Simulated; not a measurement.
# Band topology of GeI2 with spin–orbit coupling — the program, plane waves and PAW

Space group P-3m1 (No. 164), 3 atoms in the cell of the first input below: a = 4.150 Å, b = 4.150 Å, c = 6.725 Å, α = 90.00°, β = 90.00°, γ = 120.00°.

The structure is a measured one, not always of the ambient phase, with its volume kept and shape and atoms relaxed (pressure 0.7 GPa with this functional, without spin–orbit coupling). Functional: PBEsol.

Input:

```yaml
crystal:
  lattice:
    - [4.1499645464, 0.0, 0.0]
    - [-2.0749822732, 3.593974722, 0.0]
    - [0.0, 0.0, 6.7248199698]
  atoms:
    - { symbol: Ge, position: [0.0, 0.0, 0.0] }
    - { symbol: I, position: [0.3333333333, 0.6666666667, 0.259106935] }
    - { symbol: I, position: [0.6666666667, 0.3333333333, 0.740893065] }
basis:
  ecutwfc: 420
  ecutrho_ratio: 4
kpoints:
  mp_grid: { grid: [6, 6, 4] }
hamiltonian:
  xc: pbesol
scf:
  occupations: { method: gaussian, width: 0.05 }
output:
  forces: true
  stress: true
  eigenvalues: true
  populations: true
  topological_invariants: true
magnetization:
  noncollinear: true
  spin_orbit: true
```

```bash
dft run input.yaml --threads 4 --pin off --max-ram 9216MiB --backend cpu --events-out ev --progress --plain --runs-dir out
```

Time: 110 s on 4 threads of Arm Neoverse V1 (shared host), peak memory 1.2 GiB.

Without spin–orbit coupling the gap on a 10×10×6 mesh is 1.78 eV. With it, in a separate run (self-consistent on 8×8×4, bands on 12×12×6), a gap of 1.63 eV parts the filled from the empty bands (a gap on a mesh is an upper bound, as the edges may lie between its points, so gaps on unlike meshes don't measure the coupling's effect alone). The indices are those of the lowest 48 bands, and their direct separation from the next band is open.

Odd-parity bands among them at the eight time-reversal-invariant momenta (inversion centre at 0.000 0.000 0.000):

| k | odd bands |
| --- | --- |
| 0.0 0.0 0.0 | 18 |
| 0.0 0.0 0.5 | 18 |
| 0.0 0.5 0.0 | 18 |
| 0.0 0.5 0.5 | 18 |
| 0.5 0.0 0.0 | 18 |
| 0.5 0.0 0.5 | 18 |
| 0.5 0.5 0.0 | 18 |
| 0.5 0.5 0.5 | 18 |

Q: What are the Z2 indices by the rule of Fu and Kane?

A: Each Kramers pair counts once, so δ = (−1)^(odd bands / 2): −, −, −, −, −, −, −, −. The product of all eight gives ν0, the products over the planes k_i = 1/2 the weak indices: (0;000). The Wilson-loop planes give (0;000).

Q: The cell is scaled in volume by 0.96 and 1.05 with the atoms carried along. Do the indices change?

A: No.

| volume ratio | pressure with spin–orbit coupling (GPa) | smallest direct separation sampled (eV) | at k | separation | Z2 |
| --- | --- | --- | --- | --- | --- |
| 0.96 | 2.4 | 1.587 | 0.00 0.00 -0.50 | open | (0;000) |
| 1.00 | 0.8 | 1.628 | 0.00 0.00 -0.50 | open | (0;000) |
| 1.05 | -0.8 | 1.667 | 0.00 0.00 -0.50 | open | (0;000) |

Caveats: Kohn–Sham gaps are too small; Z2 indices don't see topology that rests on crystal symmetry, and an even number of inversions cancels; atoms feel forces of up to 0.21 eV/Å at volume ratio 1.05; atoms feel forces of up to 0.23 eV/Å at volume ratio 0.96.

GeI2 is a trivial insulator in the Z2 sense at all three volumes, and its parities show why. The odd-band count is the same at every invariant momentum and is what closed ionic shells would give. Inversion exchanges the two iodines, so their filled shells supply even and odd combinations in equal number, while the filled s and d shells of Ge(II), sitting on the inversion centre, add only even states. The occupied bands thus carry the parities of an atomic limit, with the germanium 4s pair retained and the 4p shell formally empty. Iodine's strong spin–orbit coupling reshapes the band edges without exchanging states of opposite parity across the gap.

The smallest sampled separation falls from 1.667 to 1.587 eV on compression, probably because greater orbital overlap broadens the iodine 5p-rich valence and germanium 4p-rich conduction bands. Uniform scaling can't tell overlap within the layers from that between them. The narrowing is slight beside the remaining gap, so no inversion is near in this range, though one at much stronger compression isn't excluded.
